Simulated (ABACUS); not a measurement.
NbW:

```
CELL_PARAMETERS angstrom
1.61743 -2.27363 0.00000
1.61743 2.27363 0.00000
0.00000 0.00000 4.59849
ATOMIC_POSITIONS crystal
W 0.50000 0.50000 0.50000
Nb 0.00000 0.00000 0.00000
```

The cell comes from a database or a generator and needn't be the stable form of this composition.

```yaml
Program: ABACUS 3.10.1
Task: single point
Functional: PBEsol
Potentials_or_basis: PseudoDojo NC SR 0.4.1 PBEsol standard
Cutoff: 1116 eV
Density_cutoff: 4463 eV
Basis: plane waves
k_mesh: 10 × 10 × 6
Occupations: fermi-dirac, width 0.05 eV
Spin: no spin polarisation
```

On this cell: pressure -6.6 GPa; largest force under 0.003 eV/Å; band gap on the k mesh none (metal or under the smearing width).

The same run follows on a disturbed copy (atoms moved at random, drawn with an rms of 0.05 Å):

```
W Nb
1.0
     1.61743   -2.27363    0.00000
     1.61743    2.27363    0.00000
     0.00000    0.00000    4.59849
W Nb
1 1
Direct
  0.49160 0.50511 0.50362
  0.99746 0.01451 0.00311
```

**Question.** What changes?

**Answer.** The energy (extrapolated to zero smearing) moves by -0.3 meV/atom; pressure -6.6 GPa; largest force 0.188 eV/Å; band gap on the k mesh none (metal or under the smearing width).

Forces on the atoms (eV/Å):
```
W    0.180  0.050 -0.023
Nb  -0.180 -0.050  0.023
```

Stress tensor (GPa, compression positive):
```
-6.88 -0.01  0.00
-0.01 -6.43  0.00
 0.00  0.00 -6.47
```

Time and hardware: of two timed runs behind this (PBEsol single point; inputs of 2 atoms), the shorter needed 20 s of wall time and the longer 45 s, on 4 MPI ranks of AMD EPYC 7R43 (Zen 3). Launch command: `OMP_NUM_THREADS=1 mpirun -np 4 abacus > log`. The hosts were shared with other jobs.
